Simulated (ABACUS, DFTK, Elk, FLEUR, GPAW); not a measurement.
**AgCl: energy against volume and a worked fit**

```
Ag Cl
1.0
     0.00000    2.73500    2.73500
     2.73500    0.00000    2.73500
     2.73500    2.73500    0.00000
Ag Cl
1 1
Direct
  0.00000 0.00000 0.00000
  0.50000 0.50000 0.50000
```

The cell was scaled at fixed shape and fractions and run with ABACUS, PseudoDojo NC SR 0.4.1 PBEsol standard, plane waves, cutoff 1116 eV; PBEsol, k mesh 8 × 8 × 8 on the cell of 2 atoms, fermi-dirac occupations of 0.05 eV, no spin polarisation, no spin-orbit coupling. Energies are those that the program minimises, any entropy of the smearing included.

| V (Å³/atom) | energy over the lowest row (meV/atom) |
| --- | --- |
| 19.2309 | 9.073 |
| 19.6401 | ? |
| 20.0492 | 0.000 |
| 20.4584 | 0.299 |
| 20.8676 | 3.314 |
| 21.2768 | 8.714 |
| 21.6859 | 16.220 |

Question: Fit the third-order Birch-Murnaghan form, give V0, B0 and B′, and predict the energy left open.

Answer: With y = (V0/V)^(2/3), E = E0 + (9 V0 B0/16) [(y - 1)³ B′ + (y - 1)² (6 - 4y)]. Least squares through the rows shown give V0 = 20.2097 Å³/atom, E0 = -0.229 meV, B0 = 56.66 GPa (1 eV/Å³ = 160.218 GPa) and B′ = 5.29, with a largest miss of 0.002 meV. At V = 19.6401 the form with these constants gives 2.785 meV; the run gave 2.786 meV an atom. Other set-ups at this level, from all their volumes (Å³/atom, GPa): DFTK, PseudoDojo SR PBEsol 0.4.1 standard (PBEsol): V0 20.211, B0 56.66; Elk, all-electron APW+lo, large basis: V0 20.208, B0 56.63; FLEUR, all-electron, FLAPW: V0 20.216, B0 56.58; GPAW, PAW data sets generated for this functional: V0 20.279, B0 56.42.

Wall-clock times with 2 atoms in the input, where recorded: PBEsol equation of state in GPAW, 2.4 min on one thread. The hosts were shared, so the times are rough.
